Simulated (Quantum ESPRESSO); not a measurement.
# GaP: equation of state with r2SCAN

The system is GaP.

```
CELL_PARAMETERS angstrom
3.84172 0.00000 0.00000
-1.92086 3.32703 0.00000
0.00000 0.00000 6.33293
ATOMIC_POSITIONS crystal
Ga 0.33333 0.66667 0.00005
Ga 0.66667 0.33333 0.50005
P 0.33333 0.66667 0.37395
P 0.66667 0.33333 0.87395
```

Measurements of this composition are mostly on another form, of space group No. 216.

```
Program             : Quantum ESPRESSO 7.5
Task                : equation of state
Functional          : r2SCAN
Potentials or basis : SG15 PBE 1.2
Cutoff              : 1197 eV
Density cutoff      : 4789 eV
k mesh              : 4 × 4 × 2
Occupations         : fermi-dirac, width 0.05 eV
Spin                : no spin polarisation
Symmetry            : off
Mixing beta         : 0.5
Most SCF iterations : 120
SCF threshold       : 1e-08 Ry
```

```json
{
  "Equilibrium volume": "20.00 Å³/atom",
  "Bulk modulus at fixed shape and positions": "92 GPa",
  "Pressure derivative of the bulk modulus": "4.1"
}
```

Energy against volume, from the lowest point:
```tsv
volume (Å³/atom)	energy (meV/atom)
19.022	14.69
19.427	4.62
19.831	0.00
20.236	0.31
20.641	5.09
21.046	13.88
21.450	26.28
```

All runs of the series together: 11 min on 4 threads of Arm Neoverse V1, with other jobs on the host.

Caveat: the k mesh is coarse (spacing up to 0.50 Å⁻¹), so the values aren't converged; the potentials were made for another functional, which shifts forces and pressure; the cell was scaled at fixed shape and fractional positions, which overstates the stiffness of a crystal with free parameters, most of all of layers and chains.
